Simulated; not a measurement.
SeO₂ — 17O NMR of the central transition

Cell: a computed structure from the Materials Project (it need not be an observed phase), atoms as given.

Space group Pbam (No. 55); a = 8.6763, b = 8.7726, c = 5.2078 Å.

```csv
site,Wyckoff,site symmetry,x,y,z
Se1,4g,..m,0.7812,0.8644,0.0000
Se3,4h,..m,0.8773,0.2133,0.5000
O9,4h,..m,0.0651,0.1829,0.5000
O10,4g,..m,0.6791,0.5477,0.0000
O11,8i,1,0.8699,0.3605,0.2498
```

One atom of each set is listed.

Level of theory: DFT, PBE, plane waves and PAW, scalar-relativistic, 420 eV cutoff, Γ-centred 3×2×4 k-points, Fermi–Dirac smearing 0.02 eV.

17O has I = 5/2 and Q = -25.58 mb (Pyykkö 2018); at 21.1 T its Larmor frequency is ν₀ = 121.8 MHz. Only the quadrupole interaction is simulated: positions count from each site's isotropic chemical shift, and J coupling is left out, as are shift anisotropy and dipolar coupling, which fast spinning averages.

Q: What does the 17O spectrum (fast magic-angle spinning) show for each site?

A: 

```
site                      first shell  C_Q (MHz)     η  P_Q (MHz)  δ_QIS (ppm)  breadth (kHz)
  O9                   1 Se at 1.65 Å      -8.31  0.25       8.40        -28.5           7.92
 O10                   1 Se at 1.64 Å      -8.30  0.24       8.38        -28.4           7.88
 O11  2 Se at 1.84–1.85 Å, angle 123°      -9.00  0.90       10.2        -41.7           11.3
```

δ_QIS = −(ν_Q²/30ν₀²)[I(I+1) − 3/4](1 + η²/3) × 10⁶ ppm with ν_Q = 3|C_Q|/[2I(2I−1)]; it falls as 1/B₀² in ppm, and the breadth as 1/B₀ in kHz.

At O9 and O10 V_zz points along its bond to Se (within 5°) in each case.

The largest force is 0.3 eV/Å, so the atoms aren't at the calculated equilibrium and relaxing them would move these values.

Time and hardware: the run behind this (24 atoms in its input) took 64 s of wall time on one thread of Arm Neoverse V2. Command: `dft run input.yaml --threads 1 --pin off --max-ram 3072MiB --backend cpu --events-out ev --progress --plain --runs-dir out`. The host was shared, and the program was a development build.
